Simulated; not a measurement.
The system is LuSb.

```
Lu Sb
1.0
     0.00000    3.03933    3.03933
     3.03933    0.00000    3.03933
     3.03933    3.03933    0.00000
Lu Sb
1 1
Direct
  0.00000 0.00000 0.00000
  0.50000 0.50000 0.50000
```

The cell is a database's computed one.

```yaml
Program: an electronic-structure code
Task: single point
Functional: PBE
Potentials_or_basis: built-in PAW
Cutoff: "420 eV (not typed: the program's choice for these potentials)"
k_mesh: 8 × 8 × 8
Occupations: fermi-dirac, width 0.05 eV
Spin: no spin polarisation
```

On this cell: pressure 0.5 GPa; largest force zero by symmetry; band gap on the k mesh none (metal or under the smearing width).

The same run follows on a disturbed copy (atoms moved at random, drawn with an rms of 0.05 Å):

```xyz
2
Lattice="0.0000 3.0393 3.0393 3.0393 0.0000 3.0393 3.0393 3.0393 0.0000" Properties=species:S:1:pos:R:3 pbc="T T T"
Lu    0.0007    0.0199   -0.0132
Sb    3.0679    3.0439    3.0157
```

Question: What does the disturbed cell give?

Answer: The energy (extrapolated to zero smearing) moves by +1.4 meV/atom; pressure 0.5 GPa; largest force 0.168 eV/Å; band gap on the k mesh none (metal or under the smearing width).

Forces in eV/Å, atoms in the order of the input:
```
Lu   0.140 -0.077 -0.053
Sb  -0.140  0.077  0.053
```

Of two timed runs behind this (PBE single point; inputs of 2 atoms), the shorter needed 3.8 s of wall time and the longer 51 s, on one thread of Intel Xeon at 2.3 GHz. Launch command: `dft run input.yaml --threads 1 --pin off --max-ram 3584MiB --backend cpu --events-out ev --progress --plain --runs-dir out`. The hosts were shared with other jobs. The program was a development build.
